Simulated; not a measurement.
# Varying the input for ScRu

The reference input for the program (plane-wave DFT with PAW):

```yaml
crystal:
  lattice:
    - [3.1985335, 0.0, 0.0]
    - [0.0, 3.1985335, 0.0]
    - [0.0, 0.0, 3.1985335]
  atoms:
    - { symbol: Sc, position: [0.5, 0.5, 0.5] }
    - { symbol: Ru, position: [0.0, 0.0, 0.0] }
basis:
  ecutwfc: 420
kpoints:
  mp_grid: { grid: [8, 8, 8] }
hamiltonian:
  xc: pbe
scf:
  occupations: { method: gaussian, width: 0.1 }
output:
  forces: true
  stress: true
  eigenvalues: true
```

Command:

```bash
dft run input.yaml --threads 1 --pin off --max-ram 1331MiB --backend cpu --events-out ev --progress --plain --runs-dir out
```

The run converges in 6 SCF iterations on 35 irreducible k-points: pressure 1.50 GPa, no gap.

Settings here are deliberately varied, not converged. Each trial's input is given as a difference from the reference's; energies are extrapolated to zero smearing where there is one, and pressure is positive in compression. Charged cells sit in a uniform background, and their pressures hang on that convention.

Trial 1:

```diff
 basis:
-  ecutwfc: 420
+  ecutwfc: "33 Ry"
 kpoints:
-  mp_grid: { grid: [8, 8, 8] }
+  mp_grid: { grid: [9, 8, 1] }
 scf:
+  n_extra_bands: 20
```

The run converges in 8 SCF iterations on 25 irreducible k-points: energy 390 meV per atom below the reference, pressure 4.39 GPa, no gap. It warns that the mesh lowers the symmetry.

Trial 2 (volume scaled):

```diff
 crystal:
   lattice:
-    - [3.1985335, 0.0, 0.0]
-    - [0.0, 3.1985335, 0.0]
-    - [0.0, 0.0, 3.1985335]
+    - [3.1607732519, 0.0, 0.0]
+    - [0.0, 3.1607732519, 0.0]
+    - [0.0, 0.0, 3.1607732519]
 scf:
-  occupations: { method: gaussian, width: 0.1 }
+  occupations: { method: fermi_dirac }
```

The run converges in 6 SCF iterations on 35 irreducible k-points: energy 15.1 meV per atom above the reference, pressure 7.50 GPa, no gap.

Trial 3 (origin moved):

```diff
 crystal:
   atoms:
-    - { symbol: Sc, position: [0.5, 0.5, 0.5] }
-    - { symbol: Ru, position: [0.0, 0.0, 0.0] }
+    - { symbol: Sc, position: [1.141, 1.103, 0.91] }
+    - { symbol: Ru, position: [0.641, 0.603, 0.41] }
 kpoints:
-  mp_grid: { grid: [8, 8, 8] }
+  mp_grid: { kspacing: 0.49 }
```

The run converges in 6 SCF iterations on 10 irreducible k-points: energy 78.6 meV per atom above the reference, pressure 2.12 GPa, no gap.

Trial 4:

```diff
 scf:
-  occupations: { method: gaussian, width: 0.1 }
+  occupations: { method: fermi_dirac, width: 0.15 }
```

The run converges in 6 SCF iterations on 35 irreducible k-points: energy 0.29 meV per atom below the reference, pressure 2.13 GPa, no gap.

Trial 5:

```diff
 basis:
+  ecutrho_ratio: 4
 kpoints:
-  mp_grid: { grid: [8, 8, 8] }
+  mp_grid: { kspacing: 0.49 }
 scf:
+  convergence: { dr2_threshold: -1.0e-06 }
+  max_iter: 94
```

The program refuses the input:

```text
Error: invalid value for `scf.convergence.dr2_threshold`: must be finite and > 0; got -0.000001 eV
```

Next try, with these keys changed back:

```diff
 scf:
-  convergence: { dr2_threshold: -1.0e-06 }
```

The run converges in 6 SCF iterations on 10 irreducible k-points: energy 78.6 meV per atom above the reference, pressure 2.12 GPa, no gap.

Trial 6:

```diff
 crystal:
   atoms:
-    - { symbol: Sc, position: [0.5, 0.5, 0.5] }
-    - { symbol: Ru, position: [0.0, 0.0, 0.0] }
+    - { symbol: Sc, position: [0.4950656541, 0.4274072452, 0.5555043954] }
+    - { symbol: Ru, position: [0.0302477669, -0.0640850179, 0.0141603447] }
 basis:
-  ecutwfc: 420
+  ecutwfc: "0.4 keV"
 hamiltonian:
+  hubbard: { sites: [{ species: Ru, l: d, u: 3.6, j: 0.4 }] }
+  pseudopotentials: { kind: nc }
 scf:
+  max_iter: 30
+  convergence: { dr2_threshold: "1e-11 eV" }
```

The program refuses the input:

```text
Error: YAML parse error: error: line 10 column 12: unknown unit factor `keV`
```

Trial 7:

```diff
 basis:
+  ecutrho_ratio: -4
 kpoints:
-  mp_grid: { grid: [8, 8, 8] }
+  mp_grid: { grid: [6, 6, 6] }
 scf:
+  max_iter: 62
 output:
+  dos: { projected: true }
```

The program refuses the input:

```text
Error: YAML parse error: error: line 11 column 18: invalid u32
```

Next try, with these keys changed back:

```diff
 basis:
-  ecutrho_ratio: -4
```

The run converges in 6 SCF iterations on 20 irreducible k-points: energy 41.2 meV per atom below the reference, pressure 1.69 GPa, no gap.

Trial 8:

```diff
 kpoints:
-  mp_grid: { grid: [8, 8, 8] }
+  mp_grid: { kspacing: 0.77 }
 hamiltonian:
+  hubbard: { sites: [{ species: Ru, l: d, u: 6.4, j: 0.98 }] }
 scf:
-  occupations: { method: gaussian, width: 0.1 }
+  occupations: { method: fermi_dirac, width: 0.16 }
+  lower_state_search: standard
```

The run converges in 13 SCF iterations on 4 irreducible k-points: pressure 4.76 GPa, no gap. It warns that the count of filled bands differs between k-points. Under a U the state reached may not be the lowest.

Trial 9:

```diff
 crystal:
+  symmetry: { tolerance: 0.001 }
+total_charge: 0.5
 basis:
-  ecutwfc: 420
+  ecutwfc: high
+  precision: f64
 kpoints:
-  mp_grid: { grid: [8, 8, 8] }
+  mp_grid: { grid: [2, 2, 2] }
+  band_path: { path: [[0, 0, 0], [0.5, 0, 0], [0.5, 0.5, 0.5]], npoints: 4 }
 hamiltonian:
-  xc: pbe
+  xc: pbesol
 scf:
-  occupations: { method: gaussian, width: 0.1 }
+  occupations: { method: gaussian, width: 0.011 }
+  mixing: { ndim: 3 }
+  initial_density: { chi_scale: 0, normalization: atom }
+  max_iter: 100
```

The program refuses the input:

```text
Error: YAML parse error: error: line 12 column 12: expected `<number> [<unit>]`, got `high`
```

Next try, with these keys changed back:

```diff
 basis:
-  ecutwfc: high
+  ecutwfc: 420
```

The run converges in 7 SCF iterations on 4 irreducible k-points: pressure 13.30 GPa (with the neutralising background of the charged cell), no gap.

Trial 10:

```diff
 scf:
-  occupations: { method: gaussian, width: 0.1 }
+  occupations: { method: methfessel_paxton }
+  lower_state_search: "off"
```

The run converges in 5 SCF iterations on 35 irreducible k-points: energy 0.14 meV per atom above the reference, pressure 1.41 GPa, no gap.